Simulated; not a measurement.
Wanted: the native input for a run.

* Task: single point
* Functional: PBE
* Potentials or basis: built-in PAW
* Cutoff: 420 eV (not typed: the program's choice for these potentials)
* k mesh: 9 × 9 × 9
* Occupations: gaussian, width 0.014 eV
* Spin: no spin polarisation

The system is TiRh.

```
CELL_PARAMETERS angstrom
3.11520 0.00000 0.00000
0.00000 3.11520 0.00000
0.00000 0.00000 3.11520
ATOMIC_POSITIONS crystal
Rh 0.00000 0.00000 0.00000
Ti 0.50000 0.50000 0.50000
```

The cell comes from a database or a generator and needn't be the stable form of this composition.

These files were run (other wordings do the same):

input.yaml

```yaml
crystal:
  lattice:
    - [3.115202, 0.0, 0.0]
    - [0.0, 3.115202, 0.0]
    - [0.0, 0.0, 3.115202]
  atoms:
    - { symbol: Rh, position: [0.0, 0.0, 0.0] }
    - { symbol: Ti, position: [0.5, 0.5, 0.5] }
hamiltonian:
  xc: pbe
  pseudopotentials: { kind: paw }
kpoints:
  mp_grid: { grid: [9, 9, 9] }
scf:
  occupations: { method: gaussian, width: 0.014 }
output:
  forces: true
  stress: true
  eigenvalues: true
```

Potentials or basis: built-in PAW.

Command:

```bash
$ dft run input.yaml --threads 2 --pin off --max-ram 5632MiB --backend cpu --events-out ev --progress --plain --runs-dir out
```

It gave:

The pressure is -0.9 GPa and the band gap on the k mesh is none (metal or under the smearing width).

Run time: 0.91 s on 2 threads of Arm Neoverse V1, on a shared host, peak memory 0.3 GiB.
